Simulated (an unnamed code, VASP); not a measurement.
**HRh: VASP beside the unnamed code**

The input INCAR:

```
PREC = Accurate ; ENCUT = 520
EDIFF = 1E-7 ; ISMEAR = -1
SIGMA = 0.05 ; LREAL = F
LASPH = T ; NELM = 100
ALGO = Normal ; ISIF = 2
LWAVE = F ; LCHARG = F
GGA = PE ; NBANDS = 15
```

The input KPOINTS:

```
regular mesh
0
Gamma
  11 11 11
```

File POSCAR:

```
HRh
1.0
    0.0000000000      1.9713963567      1.9713963567
    1.9713963567      0.0000000000      1.9713963567
    1.9713963567      1.9713963567      0.0000000000
Rh H
1 1
Direct
    0.0000000000      0.0000000000      0.0000000000
    0.5000000000      0.5000000000      0.5000000000
```

File input.yaml:

```yaml
crystal:
  lattice:
    - [0.0, 1.9713963567, 1.9713963567]
    - [1.9713963567, 0.0, 1.9713963567]
    - [1.9713963567, 1.9713963567, 0.0]
  atoms:
    - { symbol: Rh, position: [0.0, 0.0, 0.0] }
    - { symbol: H, position: [0.5, 0.5, 0.5] }
hamiltonian:
  xc: pbe
  pseudopotentials: { kind: paw }
kpoints:
  mp_grid: { grid: [11, 11, 11] }
scf:
  occupations: { method: fermi_dirac, width: 0.05 }
output:
  forces: true
  stress: true
  eigenvalues: true
```

Change from the starting cell: volume scaled by 0.94.

Alike in both runs: task single point; functional PBE; k mesh 11 × 11 × 11; occupations fermi-dirac, width 0.05 eV; no spin polarisation.

|  | VASP | unnamed code |
| --- | --- | --- |
| version | VASP 6.6.1 | unnamed code |
| potentials or method | VASP PAW PBE potentials, release 64 (Rh_pv, H) | unnamed-code PAW |
| plane-wave cutoff (eV) | 520 | 420 |
| valence electrons in the cell | 16 | 18 |

|  | VASP | unnamed code | unnamed code less VASP |
| --- | --- | --- | --- |
| gap on the k mesh at the Fermi level (eV) | none | none | - |
| pressure (GPa) | 19.8 | 19.8 | +0.04 |

A gap of «none» marks a metal or a gap that the smearing closes. The two sets of potentials don't hold the same shells in valence.

How long it took:

|  | VASP | unnamed code |
| --- | --- | --- |
| wall time | not given | 0.55 s |
| run on | 1 core | 2 threads |
| processor | AMD EPYC 9R45 (Zen 5) | Arm Neoverse V1 |
| launch command | `mpirun -np 1 vasp_std > vasp.out` | `dft run input.yaml --threads 2 --pin off --max-ram 5120MiB --backend cpu --events-out ev --progress --plain --runs-dir out` |

Each time is that of a single run on a host shared with other jobs, which can slow it. A run may also have computed things that aren't shown. The unnamed code was a development build.
